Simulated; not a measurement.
# NbSiAs: competing structures

Theory: DFT PBEsol, scalar-relativistic, plane waves, PAW. All cells share a 420 eV cutoff and Γ-centred k meshes spaced at most 0.3 Å⁻¹ (0.19 for metals, 2π included).

Temperature and zero-point effects are left out. Larger cells and other orderings weren't all tried, so the list isn't exhaustive. The k mesh leaves about 4 meV/atom of noise in metals. No run is spin-polarised.

```json
{"#": "1", "started from": "database cell", "space group": "P4/nmm (No. 129)", "atoms": "6", "V (Å³/atom)": "15.9", "ΔE (meV/atom)": "0", "gap on mesh (eV)": "0.00"}
{"#": "2", "started from": "sites of a reported KZnP cell, changed", "space group": "P6_3/mmc (No. 194)", "atoms": "6", "V (Å³/atom)": "15.8", "ΔE (meV/atom)": "710", "gap on mesh (eV)": "0.00"}
```

The lowest structure: Space group P4/nmm (No. 129), tetragonal, a = 3.476 Å, c = 7.872 Å. Around Nb lie 4 Si at 2.65 Å, 5 As at 2.68–2.80 Å and 4 Nb at 3.48 Å; Si has 4 Si at 2.46 Å and 4 Nb at 2.65 Å; As is coordinated by 5 Nb at 2.68–2.80 Å and 4 As at 3.02 Å (next As at 3.48 Å). Its energy against the elements is -0.68 eV/atom. Energies over the elements count from the lowest elemental structures computed at the same level, with no empirical corrections.

```cif
data_structure
_symmetry_space_group_name_H-M 'P4/nmm:1'
_symmetry_Int_Tables_number 129
_cell_length_a 3.4758
_cell_length_b 3.4758
_cell_length_c 7.8721
_cell_angle_alpha 90.000
_cell_angle_beta 90.000
_cell_angle_gamma 90.000
_cell_volume 95.11
loop_
_atom_site_label
_atom_site_type_symbol
_atom_site_symmetry_multiplicity
_atom_site_Wyckoff_symbol
_atom_site_fract_x
_atom_site_fract_y
_atom_site_fract_z
_atom_site_occupancy
Nb1 Nb 2 c 0.50000 0.00000 0.25463 1
Si1 Si 2 a 0.00000 0.00000 0.00000 1
As1 As 2 c 0.50000 0.00000 0.61093 1
```

The second: Space group P6_3/mmc (No. 194), hexagonal, a = 4.537 Å, c = 5.325 Å. Around Nb lie 2 Nb at 2.66 Å, 6 As at 2.94 Å and 6 Si at 2.94 Å; Si has 5 As at 2.62–2.66 Å and 6 Nb at 2.94 Å; As has 5 Si at 2.62–2.66 Å and 6 Nb at 2.94 Å.

Run times: 9 of the runs behind this took 0.85 s to 2.2 min of wall time each (median 20 s), on 1 to 4 threads of various Arm Neoverse and Intel Xeon processors (where recorded). Launch command of the longest: `dft run input.yaml --threads 1 --pin off --max-ram 2560MiB --backend cpu --events-out ev --progress --plain --runs-dir out`. Some hosts were shared, and the program was a development build.
